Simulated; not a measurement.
# Structures of NiTe$_{2}$: which is lowest?

Plane-wave DFT with scalar-relativistic PAW potentials, cutoff 420 eV, Γ-centred meshes chosen by cell and gap, Gaussian smearing with energies taken to zero width. Every cell was relaxed (cell and atoms) in a run of its own, within the symmetry of its start. Functional: PBE.

Relaxed structures (starts from databases or built by putting these elements on another compound's sites):
A. P-3m1, 3 atoms in the computed cell, a = 3.888 Å, c = 5.343 Å; sites (symmetry × multiplicity) Ni -3m. × 1, Te 3m. × 2; start: database
B. Fm-3m, 3 atoms in the computed cell, a = 6.568 Å; sites (symmetry × multiplicity) Ni m-3m × 4, Te -43m × 8; start: built

Task: Rank them by energy. Could pressure change the order?

Result:
```csv
structure,group,E − E(lowest) (meV/atom),V (Å³/atom),gap on mesh (eV)
A,P-3m1,0.0,23.32,0.00
B,Fm-3m,354,23.62,0.00
```

A is lowest, 354 meV/atom under B. The lowest is also the densest of these, so pressure wouldn't bring one of the others in at first order. Other structures may lie lower than all of these, and vibrations aren't counted.

Spin-orbit coupling is left out, which matters for the bands of heavy elements. Spin polarisation was left out, and a magnetic state may lie lower.

Of two timed runs behind this (PBE cell relaxation; inputs of 3 atoms), the shorter took 28 s of wall time and the longer 1.8 min, on one thread of Arm Neoverse V1 or Intel Xeon Platinum 8259CL (Skylake/Cascade Lake). Launch command: `dft run input.yaml --threads 1 --pin off --max-ram 2560MiB --backend cpu --events-out ev --progress --plain --runs-dir out`. The hosts were shared, and the program was a development build.
